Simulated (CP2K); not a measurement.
Runs of CP2K 2026.2 on ZrS. It takes space group Fm-3m (No. 225, cubic). The conventional cell has a = 5.250 Å, b = 5.250 Å, c = 5.250 Å, α = 90.00°, β = 90.00°, γ = 90.00°. Around Zr (site symmetry m-3m) lie 6 S at 2.62 Å. Around S (site symmetry m-3m) lie 6 Zr at 2.62 Å. 

```csv
task,level,potentials or basis,cell,smearing,EPS_DEFAULT,NGRIDS,CUTOFF of the grids,points a segment of the path (NPOINTS),bands added on the path,gap on the mesh (eV),pressure (GPa)
single point,PBEsol,"POTENTIAL_UZH Zr GTH-PBE-q12, S GTH-PBE-q6; TZVP-MOLOPT-PBE-GTH basis","atoms moved at random, drawn with an rms of 0.05 Å",fermi-dirac 0.05 eV,1.0E-10,5,450 Ry,-,-,none,-5.1
band structure,TASK,"POTENTIAL_UZH Zr GTH-SCAN-q12, S GTH-SCAN-q6; TZVP-MOLOPT-SCAN-GTH basis",as given,fermi-dirac 0.05 eV,1.0E-10,5,700 Ry,10,2,none,4.1
band structure,TB-mBJ,"POTENTIAL_UZH Zr GTH-PBE-q12, S GTH-PBE-q6; TZVP-MOLOPT-PBE-GTH basis",as given,fermi-dirac 0.01 eV,1.0E-9,4,700 Ry,6,2,none,-
single point,PBEsol,"POTENTIAL_UZH Zr GTH-PBE-q12, S GTH-PBE-q6; TZVP-MOLOPT-PBE-GTH basis",as given,fermi-dirac 0.05 eV,1.0E-10,4,450 Ry,-,-,none,(a)
```

Alike in all rows: no spin polarisation; k mesh 9 × 9 × 9.

**Question.** Fill in the values left out.

**Answer.** (a) -5.4.

Caveats: the potentials were made for another functional, which shifts forces and pressure; the basis of atomic orbitals isn't converged, which shifts pressures, moduli and gaps; this is a model potential without an energy functional, so only levels have meaning (some runs).

A k mesh can miss the band edges, and the runs leave out spin-orbit coupling on Zr.

A gap of «none» marks a metal or a gap under the smearing width.

Wall-clock times with 2 atoms in the input: PBEsol single point (2 runs), 81 s to 1.8 min each; TASK band structure, 3.8 min; TB-mBJ band structure, 5.1 min. They ran on one thread of Arm Neoverse V1. Launch command of the longest: `OMP_NUM_THREADS=1 cp2k.psmp -i zrs_bands.inp -o zrs_bands.out`. Each time covers all that its run computed. The hosts were shared with other jobs.
